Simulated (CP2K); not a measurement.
# TePtSe under changes of volume

One of the cells (23.550 Å³/atom); the others are scaled copies at fixed shape and fractional positions:

```xyz
3
Lattice="3.9077 0.0000 0.0000 -1.9538 3.3841 0.0000 0.0000 0.0000 5.3424" Properties=species:S:1:pos:R:3 pbc="T T T"
Pt    0.0000    2.2561    5.3023
Te    0.0000    0.0000    1.3496
Se    1.9538    1.1280    4.0330
```

The cell comes from a database or a generator and needn't be the stable form of this composition.

* Program: CP2K 2026.2
* Functional: PBEsol
* Potentials or basis: POTENTIAL_UZH Pt GTH-PBE-q18, Te GTH-PBE-q6, Se GTH-PBE-q6; TZVP-MOLOPT-PBE-GTH basis
* Density cutoff: 6123 eV
* k mesh: 8 × 8 × 5
* Occupations: fermi-dirac, width 0.05 eV
* Spin: no spin polarisation

```tsv
volume (Å³/atom)	energy over the lowest point (meV/atom)	pressure (GPa)	largest force (eV/Å)
22.137	35.98	8.4	1.366
22.608	15.93	5.3	1.028
23.079	4.24	2.7	0.720
23.550	0.00	0.3	0.437
24.021	?	?	?
24.492	10.60	-3.7	0.324
24.962	24.05	-5.4	0.480
```

Question: What does the run at 24.021 Å³/atom give?

Answer: Energy over the lowest point 2.37 meV/atom; pressure -1.8 GPa; largest force 0.332 eV/Å.

Worked out: A Birch-Murnaghan fit of order 3 (a polynomial in V^(-2/3)) to the other rows has its minimum at 23.61 Å³/atom with B0 = V·E''(V) = 111 GPa and B' = 4.9 at fixed shape and positions, which overstates the stiffness. It gives 2.36 meV/atom at 24.021 Å³/atom, against the run's 2.37, and -dE/dV = -1.8 GPa, against -1.8.

Energies are extrapolated to zero smearing.

Caveats: with these potentials and basis sets, volumes of gold and of layered tellurides can stand 1.5 % and more from those of plane-wave programs; the potentials were made for another functional, which shifts forces and pressure; the basis of atomic orbitals isn't converged, which shifts pressures, moduli and gaps.

Run times: 7 timed runs behind this (PBEsol single point; inputs of 3 atoms) took 24 to 31 s of wall time each (median 25 s), on one thread of Arm Neoverse V1. Launch command: `OMP_NUM_THREADS=1 cp2k.psmp -i teptse_eos.inp -o teptse_eos.out`. The hosts were shared, so the times are rough.
